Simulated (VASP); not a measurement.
Li2FeS2:

```
CELL_PARAMETERS angstrom
3.80559 0.00000 0.00000
-1.90279 3.29573 0.00000
0.00000 0.00000 6.08492
ATOMIC_POSITIONS crystal
Fe 0.00000 0.00000 0.00000
S 0.66667 0.33333 0.22407
S 0.33333 0.66667 0.77593
Li 0.66667 0.33333 0.64084
Li 0.33333 0.66667 0.35916
```

The cell comes from a database or a generator and needn't be the stable form of this composition.

Base run:

* Program: VASP 6.6.1
* Functional: LDA
* Potentials or basis: VASP PAW LDA potentials, release 64 (Fe, S, Li_sv)
* Cutoff: 520 eV
* k mesh: 6 × 6 × 4
* Occupations: fermi-dirac, width 0.05 eV
* Spin: collinear spin, random start
* Starting moments: [-1.36, 0.0, 0.0, 0.0, 0.0] μB
* Hubbard terms: Fe d U = 3 eV

Its results: band gap on the k mesh none (metal or under the smearing width); largest force 0.140 eV/Å.

**Question.** The run is repeated on the same cell with these changes: spin from collinear spin, random start to no spin polarisation; further incar settings from ALGO = Normal; EDIFF = 1e-07; NBANDS = 25 to ALGO = Normal; EDIFF = 1e-07; NBANDS = 21. What comes out?

**Answer.** Band gap on the k mesh 1.67 eV, indirect (least direct gap 1.72 eV); largest force 1.260 eV/Å.

Caveats: a cell with one magnetic atom can't hold antiferromagnetic order, which such compounds often take (some runs); forces of over 1 eV/Å show positions far from the minimum, so gaps and moduli don't describe the material at rest (some runs).

A k mesh can miss the band edges.

Run times: of two timed runs behind this (LDA+U single point; inputs of 5 atoms), the shorter needed 43 s of wall time and the longer 1.8 min, on one MPI rank of Intel Xeon Platinum 8259CL (Skylake/Cascade Lake). Launch command: `mpirun -np 1 vasp_std > vasp.out`. The hosts were shared with other jobs, which can slow a run.
